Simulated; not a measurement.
The system is TlNi2S2.

```
Tl Ni S
1.0
    -1.89600    1.89600    6.38500
     1.89600   -1.89600    6.38500
     1.89600    1.89600   -6.38500
Tl Ni S
1 2 2
Direct
  0.00000 0.00000 0.00000
  0.25000 0.75000 0.50000
  0.75000 0.25000 0.50000
  0.64000 0.64000 0.00000
  0.36000 0.36000 0.00000
```

| Property | Result |
| --- | --- |
| Program | unnamed code |
| Task | relaxation of cell and atoms |
| Functional | PBEsol |
| Dispersion | D3(BJ) |
| Potentials or basis | built-in PAW |
| Cutoff | 420 eV (not typed: the program's choice for these potentials) |
| k mesh | 10 × 10 × 10 |
| Occupations | fermi-dirac, width 0.05 eV |
| Spin | collinear spin, ferromagnetic start |
| Starting moments | [0.0, 1.0, 1.0, 0.0, 0.0] μB |

At the start: volume 18.36 Å³/atom.

How do energy, volume and symmetry change on relaxing?

It ends after 8 steps and the volume is 16.47 Å³/atom (-10.3 %); space group I4/mmm (No. 139, to 0.05 Å); moment 0.00 μB per cell.

Step by step:
| step | energy change (eV) | largest force (eV/Å) | volume (Å³) |
| --- | --- | --- | --- |
| 1 | 0.0000 | 1.8280 | 91.81 |
| 2 | -0.4667 | 1.3061 | 85.37 |
| 3 | -0.6024 | 0.7099 | 79.99 |
| 4 | -0.6583 | 0.1410 | 82.43 |
| 5 | -0.6607 | 0.0359 | 82.35 |
| 6 | -0.6618 | 0.0135 | 82.36 |
| 7 | -0.6620 | 0.0010 | 82.37 |
| 8 | -0.6598 | 0.0007 | 82.37 |

Final structure:
```
CELL_PARAMETERS angstrom
-1.84098 1.84098 6.07568
1.84098 -1.84098 6.07568
1.84098 1.84098 -6.07568
ATOMIC_POSITIONS crystal
Tl 0.00000 0.00000 0.00000
Ni 0.25000 0.75000 0.50000
Ni 0.75000 0.25000 0.50000
S 0.64964 0.64964 0.00000
S 0.35036 0.35036 0.00000
```

Caveat: the plane-wave basis is chosen anew once the cell has moved, so the energies of steps on either side of that aren't comparable; the volume moved by -10 % from the deposited cell, more than functionals usually miss; the PAW data sets come from PBE, with cores solved anew for the run's functional, which leaves a small shift of forces and pressure; the starting moments weren't kept.

Run time: the PBEsol+D3(BJ) cell relaxation behind this (5 atoms in its input) took 2 min of wall time on 2 threads of Intel Xeon Platinum 8488C (Sapphire Rapids), with a peak memory of 0.8 GiB. Command: `dft run input.yaml --threads 2 --pin off --max-ram 5632MiB --backend cpu --events-out ev --progress --plain --runs-dir out`. The host was shared, so the time is rough. The program was a development build.
